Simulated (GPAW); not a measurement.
Crystal: TiRh.

```xyz
2
Lattice="2.9880 0.0000 0.0000 0.0000 2.9880 0.0000 0.0000 0.0000 3.3500" Properties=species:S:1:pos:R:3 pbc="T T T"
Rh    0.0000    0.0000    0.0000
Ti    1.4940    1.4940    1.6750
```

| Item | Value |
| --- | --- |
| Program | GPAW 26.7.0 |
| Task | single point |
| Functional | PBE |
| Potentials or basis | GPAW PAW data sets (gpaw-data 1.2.1) |
| Cutoff | 600 eV |
| Basis | pw |
| k mesh | 9 × 9 × 8 |
| Occupations | fermi-dirac, width 0.05 eV |
| Spin | no spin polarisation |

On this cell: pressure 1.2 GPa; largest force under 0.003 eV/Å; band gap on the k mesh none (metal or under the smearing width).

The same run follows on a disturbed copy (atoms moved at random, drawn with an rms of 0.05 Å):

```
Rh Ti
1.0
     2.98800    0.00000    0.00000
     0.00000    2.98800    0.00000
     0.00000    0.00000    3.35000
Rh Ti
1 1
Cartesian
  -0.0199 0.0004 0.0289
  1.4587 1.4967 1.7051
```

What changes?

The energy (extrapolated to zero smearing) moves by +0.3 meV/atom; pressure 1.2 GPa; largest force 0.063 eV/Å; band gap on the k mesh none (metal or under the smearing width).

Forces in eV/Å, atoms in the order of the input:
```
Rh  -0.062  0.009  0.005
Ti   0.062 -0.009 -0.005
```

Stress tensor (GPa, compression positive):
```
0.26 0.00 0.00
0.00 0.28 0.00
0.00 0.00 3.05
```

Timing: of two timed runs behind this (PBE single point; inputs of 2 atoms), the shorter took 35 s of wall time and the longer 2.4 min, on one thread of Arm Neoverse V2. The hosts were shared with other jobs.
